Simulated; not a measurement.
# AgPt3 (Pm-3m): equation of state

How stiff is AgPt3 in PBEsol, and what volume does it want? The cell is scaled to several volumes.

All numbers are computed with an electronic-structure code; they aren't measurements. Logs are shortened: lines on timing, memory, paths and dates and some standing lists are left out, and cuts for length are marked.

**1. The structure**

Symmetry: Pm-3m, No. 221, cubic system. The conventional cell has a = 3.900 Å, b = 3.900 Å, c = 3.900 Å, α = 90.00°, β = 90.00°, γ = 90.00°. Around Pt (site symmetry 4/mmm) lie 8 Pt at 2.76 Å and 4 Ag at 2.76 Å. Ag (site symmetry m-3m) has 12 Pt at 2.76 Å as nearest neighbours.

**2. Single point, PBEsol, 13.94 Å³/atom (volume scaled by 0.94)**

Contents of input.yaml:

```yaml
crystal:
  lattice:
    - [3.820385824, 0.0, 0.0]
    - [0.0, 3.820385824, 0.0]
    - [0.0, 0.0, 3.820385824]
  atoms:
    - { symbol: Pt, position: [0.5, 0.5, 0.0] }
    - { symbol: Pt, position: [0.5, 0.0, 0.5] }
    - { symbol: Pt, position: [0.0, 0.5, 0.5] }
    - { symbol: Ag, position: [0.0, 0.0, 0.0] }
hamiltonian:
  xc: pbesol
  pseudopotentials: { kind: paw }
kpoints:
  mp_grid: { grid: [7, 7, 7] }
scf:
  occupations: { method: fermi_dirac, width: 0.05 }
output:
  forces: true
  stress: true
  eigenvalues: true
```

Potentials or basis: built-in PAW.

On the command line:

```console
dft run input.yaml --threads 2 --pin off --max-ram 5632MiB --backend cpu --events-out ev --progress --plain --runs-dir out
```

Standard output:

```text
Warning: RAYON_NUM_THREADS=2 ignored (pool sized by the plan → 2); use --threads N
Engine: dft, aarch64-unknown-linux-gnu
Pseudopotentials: kind: paw
Pseudopotential: Pt, paw, valence charge 18, recommended cutoff 420 eV (normal), Pt.paw
Pseudopotential: Ag, paw, valence charge 19, recommended cutoff 420 eV (normal), Ag.paw
Functional definition: PBEsol
  exchange = pbesol_x
  correlation = pbesol_c
Crystal: 4 atoms, lattice volume = 55.760 Å³
Basis set: ecut = 420 eV, 1045 PW (Γ), exchange–correlation on 54×54×54 points (8 copies of the dense FFT grid, shifted against one another)
Bands: 44, of which v1, the nominal top of the filled ones, is band 37 counted from 1 (36 counted from 0)
Symmetry: 48 space group operations
Space group: Pm-3m (ITA 221), of the structure as read, at distance tolerance 3.8e-5 Å
k-points: 20 of 343
Non-local potential: Pt, projectors of the file, l = 0: 3, l = 1: 2, l = 2: 2, l = 3: 1
Non-local potential: Ag, projectors of the file, l = 0: 3, l = 1: 2, l = 2: 2, l = 3: 1
PAW form: soft (Blöchl's): semilocal exchange-correlation on the pseudo side does not see the compensation charge
PAW frozen core: Pt, regenerated for the run's functional, and the local potential with it (the file was generated under x = pbe(κ = 0.804, μ = 0.2195149727645171), c = pbe(β = 0.06672455060314922))
PAW frozen core: Ag, regenerated for the run's functional, and the local potential with it (the file was generated under x = pbe(κ = 0.804, μ = 0.2195149727645171), c = pbe(β = 0.06672455060314922))
PAW one-centre angular grid: Pt, 590 points (default); XC on 64 Gauss nodes
PAW one-centre angular grid: Ag, 590 points (default); XC on 64 Gauss nodes
Initial density: superposition of atomic densities (neutral atoms: chi_scale 0, normalization atom), corrected by the library's trained network
Initial wavefunctions: pseudopotential atomic-orbital guess
Functional: x = pbesol(κ = 0.804, μ = 0.12345679012345678), c = pbesol(β = 0.046)
SCF iter   1: F=—  HF=-44673.206151 eV  |F-HF|=—  |Δ(HF+E_count)|=         —  Δρ=8.98e-3  dr2=3.69e-2  ethr=1.77e-3  ⟨swp⟩=6.2  Hψ=3002  notcnv=0
preconditioner: auto → Kerker (q_TF=auto, 2.854 Å⁻¹)  [metal: Δε(μ)=0.069 eV  Ē_g=10.320 eV  σ=0.050 eV  W_gap=0.30  n_scr=26 (ndim 8)  ℏωp=31.8 eV  f_vac=0.000  D(μ)=2.09/eV (n_scr^D=18)]
SCF iter   2: F=—  HF=-44673.200826 eV  |F-HF|=—  |Δ(HF+E_count)|=   5.33e-3  Δρ=3.37e-3  dr2=3.53e-3  ethr=5.05e-5  ⟨swp⟩=2.0  Hψ=1486  notcnv=0  defer=31
SCF iter   3: F=—  HF=-44673.199973 eV  |F-HF|=—  |Δ(HF+E_count)|=   8.53e-4  Δρ=1.29e-3  dr2=5.04e-4  ethr=4.83e-6  ⟨swp⟩=2.6  Hψ=1219  notcnv=0  defer=31
SCF iter   4: F=—  HF=-44673.199874 eV  |F-HF|=—  |Δ(HF+E_count)|=   9.88e-5  Δρ=2.58e-4  dr2=2.58e-5  ethr=6.91e-7  ⟨swp⟩=2.4  Hψ=1330  notcnv=0  defer=31
SCF iter   5: F=—  HF=-44673.199899 eV  |F-HF|=—  |Δ(HF+E_count)|=   2.49e-5  Δρ=4.99e-5  dr2=1.72e-6  ethr=3.54e-8  ⟨swp⟩=2.4  Hψ=1380  notcnv=0  defer=31
SCF iter   6: F=-44673.199898 eV  HF=-44673.199898 eV  |F-HF|=4.63e-8  |Δ(HF+E_count)|=   3.92e-7  Δρ=1.07e-5  dr2=7.16e-8  ethr=1.37e-10  ⟨swp⟩=6.8  Hψ=3886  notcnv=0
SCF 1 converged in 6 iterations: F = -44673.199898 eV  dr2 = 7.16e-8
SCF converged after 6 iterations
Free energy (F): -44673.199898 eV
Harris-Foulkes:  -44673.199898 eV  (|F-HF|=4.63e-8)
Internal energy: -44673.181104 eV  (E = F + TS)
E sigma→0 (E₀):  -44673.190501 eV
Entropy (-TS):   -0.018795 eV (-4.699 meV/atom)
Fermi energy:    24.727801 eV
--- Per-component energies (eV) ---
  E_band       = -426.413911
  E_kinetic    = 2456.479809
  E_local      = -5966.047657  (includes V_loc(G=0)·N_el)
  E_nonlocal   = 692.106715
  E_hartree    = 2413.086691
  E_xc         = -971.182464
  E_vxc        = -1150.232194  (∫ρ·V_xc dr)
  E_paw        = -31784.263102  (= ΣΔE_a)
  E_vpaw       = -1284.903972  (= ΣTr[D̂ρ^β])
  E_aug_tail   = 0.000811  (compensation charges beyond the density's cutoff)
  E_ewald      = -11514.545589
  E_core_change = 1.183683  (= ΣΔE_core)
  E_smearing   = -0.018795  (= −TS)
  E_closure    = 0.000000  (closes the sum)
  Σ components = -44673.199898   (vs F -44673.199898, Δ=0.00e0)
--- Forces (eV/Å), atoms counted from 1 ---
  atom   1  Pt     0.00000000    -0.00000000     0.00000000
  atom   2  Pt    -0.00000000    -0.00000000     0.00000000
  atom   3  Pt     0.00000000    -0.00000000    -0.00000000
  atom   4  Ag     0.00000000     0.00000000    -0.00000000
  max |Σ_I F_I| component: 8.99e-29 eV/Å
--- Stress (GPa, compression-positive) ---
       28.522935       0.000000       0.000000
       -0.000000      28.522935       0.000000
        0.000000       0.000000      28.522935
  P = ⅓ Tr σ = 28.5229 GPa (285.229 kbar)
--- Band table (eV; the first three rows and the last of 20) ---
  k-point 0: bands = ["-73.8746", "-73.8253", "-73.8253", "-67.4671", "-30.9964", "-30.9964", "-30.9964", "-28.3044", "-28.3044", "-28.3044", "-27.9995", "-27.9995", "-27.9995", "-27.8743", "-27.8743", "-27.8743", "14.0778", "16.8521", "16.8521", "16.9969", "17.3159", "17.3159", "17.3159", "20.1330", "20.1330", "20.1330", "22.0295", "22.0295", "24.0104", "24.0104", "24.0104", "24.1614", "24.1614", "24.9953", "25.5003", "25.5003", "25.5003", "26.4066", "26.4066", "26.4066", "34.0222", "34.0222", "35.5385", "36.1885"]
  k-point 1: bands = ["-73.8725", "-73.8274", "-73.8253", "-67.4672", "-30.9957", "-30.9957", "-30.9954", "-28.2938", "-28.2938", "-28.2858", "-28.0030", "-28.0030", "-28.0006", "-27.8975", "-27.8830", "-27.8830", "14.3638", "16.9860", "17.0478", "17.1899", "17.4290", "17.4923", "17.4923", "19.9660", "20.2597", "20.2597", "21.8259", "22.0804", "23.2019", "23.2019", "23.8298", "23.9936", "24.0698", "24.5976", "24.5976", "24.7286", "25.2156", "25.5011", "27.9334", "27.9334", "33.6936", "33.9908", "36.1849", "36.1849"]
  k-point 2: bands = ["-73.8666", "-73.8333", "-73.8253", "-67.4672", "-30.9939", "-30.9939", "-30.9932", "-28.2673", "-28.2673", "-28.2330", "-28.0133", "-28.0133", "-28.0028", "-27.9608", "-27.9027", "-27.9027", "15.1718", "17.2641", "17.5536", "17.7248", "17.7540", "18.0112", "18.0112", "19.5208", "20.5576", "20.5576", "21.2756", "21.7976", "21.7976", "22.2201", "22.8868", "23.2460", "23.6245", "23.6245", "23.6604", "23.9601", "24.2208", "25.5029", "30.0285", "30.0285", "33.1000", "33.2325", "35.4333", "35.4333"]
  k-point 19: bands = ["-73.8432", "-73.8408", "-73.8408", "-67.4671", "-31.0016", "-31.0016", "-31.0002", "-28.4753", "-28.1992", "-28.1955", "-28.1955", "-27.9559", "-27.9559", "-27.8609", "-27.8609", "-27.8593", "16.6942", "16.8192", "16.8192", "17.3620", "19.5597", "19.5597", "19.8874", "20.1099", "20.1099", "20.4856", "20.4856", "20.6915", "22.4044", "22.7470", "22.7470", "23.1301", "23.7736", "23.7736", "24.2126", "24.2126", "25.0101", "25.2345", "25.7889", "25.7889", "30.7709", "30.7709", "31.4656", "32.7967"]
```

It took 2.2 s on 2 threads of Arm Neoverse V1, shared host; peak memory 0.34 GiB.

Results:

- Free energy: -44673.1999 eV
- Pressure: 28.5 GPa
- Band gap on the k mesh: none (metal or under the smearing width)

Caveat: the PAW data sets come from PBE, with cores solved anew for the run's functional, which leaves a small shift of forces and pressure.

**3. Single point, PBEsol, 14.24 Å³/atom (volume scaled by 0.96)**

Changes to input.yaml since step 2:

```diff
@@ -2,5 +2,5 @@
   lattice:
-    - [3.820385824, 0.0, 0.0]
-    - [0.0, 3.820385824, 0.0]
-    - [0.0, 0.0, 3.820385824]
+    - [3.847290836, 0.0, 0.0]
+    - [0.0, 3.847290836, 0.0]
+    - [0.0, 0.0, 3.847290836]
   atoms:
```

Potentials or basis: built-in PAW.

On the command line:

```console
dft run input.yaml --threads 2 --pin off --max-ram 5632MiB --backend cpu --events-out ev --progress --plain --runs-dir out
```

Run time: 1.7 s. Hardware: 2 threads of Arm Neoverse V1, shared host; peak memory 0.34 GiB.

It converged, with:

```yaml
Free_energy: -44673.3820 eV
Pressure: 20.8 GPa
Band_gap_on_the_k_mesh: none (metal or under the smearing width)
```

Caveat: the PAW data sets come from PBE, with cores solved anew for the run's functional, which leaves a small shift of forces and pressure.

**4. Single point, PBEsol, 14.53 Å³/atom (volume scaled by 0.98)**

Changes to input.yaml since step 3:

```diff
@@ -2,5 +2,5 @@
   lattice:
-    - [3.847290836, 0.0, 0.0]
-    - [0.0, 3.847290836, 0.0]
-    - [0.0, 0.0, 3.847290836]
+    - [3.8738247147, 0.0, 0.0]
+    - [0.0, 3.8738247147, 0.0]
+    - [0.0, 0.0, 3.8738247147]
   atoms:
@@ -21 +21,5 @@
   eigenvalues: true
+  write_density: true
+  write_potential: true
+  elf: true
+  volumetric_format: npy
```

On the command line:

```console
dft run input.yaml --threads 2 --pin off --max-ram 5632MiB --backend cpu --events-out ev --progress --plain --runs-dir out
```

Wall time 2.2 s (2 threads of Arm Neoverse V1, shared host); peak memory 0.35 GiB.

It converged, with:

```
Free energy            : -44673.5102 eV
Pressure               : 14.0 GPa
Band gap on the k mesh : none (metal or under the smearing width)
```

Caveat: the PAW data sets come from PBE, with cores solved anew for the run's functional, which leaves a small shift of forces and pressure.

**5. Single point, PBEsol, 14.83 Å³/atom**

Changes to input.yaml since step 4:

```diff
@@ -2,5 +2,5 @@
   lattice:
-    - [3.8738247147, 0.0, 0.0]
-    - [0.0, 3.8738247147, 0.0]
-    - [0.0, 0.0, 3.8738247147]
+    - [3.9, 0.0, 0.0]
+    - [0.0, 3.9, 0.0]
+    - [0.0, 0.0, 3.9]
   atoms:
@@ -21,5 +21 @@
   eigenvalues: true
-  write_density: true
-  write_potential: true
-  elf: true
-  volumetric_format: npy
```

On the command line:

```console
dft run input.yaml --threads 2 --pin off --max-ram 5632MiB --backend cpu --events-out ev --progress --plain --runs-dir out
```

Run time: 1.6 s. Hardware: 2 threads of Arm Neoverse V1, shared host; peak memory 0.35 GiB.

It converged, with:

```
Free energy            : -44673.5910 eV
Pressure               : 7.9 GPa
Band gap on the k mesh : none (metal or under the smearing width)
```

Caveat: the PAW data sets come from PBE, with cores solved anew for the run's functional, which leaves a small shift of forces and pressure.

**6. Single point, PBEsol, 15.13 Å³/atom (volume scaled by 1.02)**

Changes to input.yaml since step 5:

```diff
@@ -2,5 +2,5 @@
   lattice:
-    - [3.9, 0.0, 0.0]
-    - [0.0, 3.9, 0.0]
-    - [0.0, 0.0, 3.9]
+    - [3.9258285673, 0.0, 0.0]
+    - [0.0, 3.9258285673, 0.0]
+    - [0.0, 0.0, 3.9258285673]
   atoms:
```

Potentials or basis: built-in PAW.

On the command line:

```console
dft run input.yaml --threads 2 --pin off --max-ram 5632MiB --backend cpu --events-out ev --progress --plain --runs-dir out
```

It took 1.6 s on 2 threads of Arm Neoverse V1, shared host; peak memory 0.35 GiB.

The run converged. Its results:

```yaml
Free_energy: -44673.6297 eV
Pressure: 2.6 GPa
Band_gap_on_the_k_mesh: none (metal or under the smearing width)
```

Caveat: the PAW data sets come from PBE, with cores solved anew for the run's functional, which leaves a small shift of forces and pressure.

**7. Single point, PBEsol, 15.42 Å³/atom (volume scaled by 1.04)**

Changes to input.yaml since step 6:

```diff
@@ -2,5 +2,5 @@
   lattice:
-    - [3.9258285673, 0.0, 0.0]
-    - [0.0, 3.9258285673, 0.0]
-    - [0.0, 0.0, 3.9258285673]
+    - [3.9513216749, 0.0, 0.0]
+    - [0.0, 3.9513216749, 0.0]
+    - [0.0, 0.0, 3.9513216749]
   atoms:
```

On the command line:

```console
dft run input.yaml --threads 2 --pin off --max-ram 5632MiB --backend cpu --events-out ev --progress --plain --runs-dir out
```

Wall time 1.8 s (2 threads of Arm Neoverse V1, shared host); peak memory 0.35 GiB.

It converged, with:

| Quantity | Value |
| --- | --- |
| Free energy | -44673.6314 eV |
| Pressure | -2.1 GPa |
| Band gap on the k mesh | none (metal or under the smearing width) |

Caveat: the PAW data sets come from PBE, with cores solved anew for the run's functional, which leaves a small shift of forces and pressure.

**8. Single point, PBEsol, 15.72 Å³/atom (volume scaled by 1.06)**

Changes to input.yaml since step 7:

```diff
@@ -2,5 +2,5 @@
   lattice:
-    - [3.9513216749, 0.0, 0.0]
-    - [0.0, 3.9513216749, 0.0]
-    - [0.0, 0.0, 3.9513216749]
+    - [3.9764900074, 0.0, 0.0]
+    - [0.0, 3.9764900074, 0.0]
+    - [0.0, 0.0, 3.9764900074]
   atoms:
```

On the command line:

```console
dft run input.yaml --threads 2 --pin off --max-ram 5632MiB --backend cpu --events-out ev --progress --plain --runs-dir out
```

It took 1.8 s on 2 threads of Arm Neoverse V1, shared host; peak memory 0.35 GiB.

Results (log left out):

| Property | Result |
| --- | --- |
| Free energy | -44673.6003 eV |
| Pressure | -6.2 GPa |
| Band gap on the k mesh | none (metal or under the smearing width) |

Caveat: the PAW data sets come from PBE, with cores solved anew for the run's functional, which leaves a small shift of forces and pressure.

**9. Equation of state, PBEsol**

Potentials or basis: built-in PAW.

This step only gathers the single runs of the series.

Results:

- Equilibrium volume: 15.29 Å³/atom
- Bulk modulus: 241 GPa
- Pressure derivative of the bulk modulus: 5.4

Energy against volume, from the lowest point:
```
volume (Å³/atom)  energy (meV/atom)
          13.940             107.87
          14.237              62.35
          14.533              30.29
          14.830              10.10
          15.126               0.42
          15.423               0.00
          15.720               7.76
```
